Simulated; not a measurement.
## Substitutions in KBr

Computed with DFT PBE, scalar-relativistic, plane waves, PAW. Run with 420 eV cutoff, 6×6×6 k-mesh, Gaussian smearing of 0.02 eV, no spin polarisation.

Reference structure (relaxed):

```cif
data_structure
_symmetry_space_group_name_H-M 'Fm-3m'
_symmetry_Int_Tables_number 225
_cell_length_a 6.6999
_cell_length_b 6.6999
_cell_length_c 6.6999
_cell_angle_alpha 90.000
_cell_angle_beta 90.000
_cell_angle_gamma 90.000
_cell_volume 300.75
loop_
_atom_site_label
_atom_site_type_symbol
_atom_site_symmetry_multiplicity
_atom_site_Wyckoff_symbol
_atom_site_fract_x
_atom_site_fract_y
_atom_site_fract_z
_atom_site_occupancy
K1 K 4 a 0.00000 0.00000 0.00000 1
Br1 Br 4 b 0.50000 0.00000 0.00000 1
```

Each substitution replaces an element on all its sites; cell and atoms are then relaxed within the symmetry of the start. The crystals needn't be the stable forms of their compositions. Mesh and smearing follow each crystal's size and gap, and all runs are without spin polarisation. Gaps are Kohn–Sham gaps over the whole zone.

Energies of formation count from the elements' standard states in the same functional (gases as molecules, bromine and mercury as crystals, carbon as graphite, phosphorus as black phosphorus), at zero temperature and without zero-point motion.

Spin-orbit coupling is left out, which matters for the bands and energies of heavy elements.

Problem. Rank these by volume per atom, smallest first.
A. KBr (the start)
B. NaF (Br→F, K→Na)
C. CaSe (Br→Se, K→Ca)
D. LiBr (K→Li)
E. AgBr (K→Ag)
F. TlBr (K→Tl)
G. LiCl (Br→Cl, K→Li)

Solution. B (12.99 Å³), G (17.08 Å³), D (20.92 Å³), E (24.90 Å³), C (26.44 Å³), A (37.59 Å³), F (38.64 Å³).

Problem. Rank them by formation energy in this structure, most negative first.
A. KBr (the start)
B. TlBr (K→Tl)
C. AgBr (K→Ag)
D. LiCl (Br→Cl, K→Li)
E. LiBr (K→Li)
F. CaSe (Br→Se, K→Ca)
G. NaF (Br→F, K→Na)

Solution. G (-2.711 eV/atom), F (-2.031 eV/atom), D (-1.852 eV/atom), A (-1.769 eV/atom), E (-1.546 eV/atom), B (-0.882 eV/atom), C (-0.317 eV/atom).

Problem. Rank them by gap, widest first.
A. CaSe (Br→Se, K→Ca)
B. NaF (Br→F, K→Na)
C. LiBr (K→Li)
D. AgBr (K→Ag)
E. KBr (the start)
F. TlBr (K→Tl)
G. LiCl (Br→Cl, K→Li)

Solution. G (6.25 eV), B (6.08 eV), C (4.91 eV), E (4.32 eV), F (2.29 eV), A (2.08 eV), D (0.69 eV).

Timing: 24 of the runs behind this needed 0.77 to 11 s of wall time each (median 2.2 s), on 1 to 4 threads of Intel Xeon at 2.5 GHz (Skylake/Cascade Lake), where recorded. Some hosts were shared, and the program was a development build.
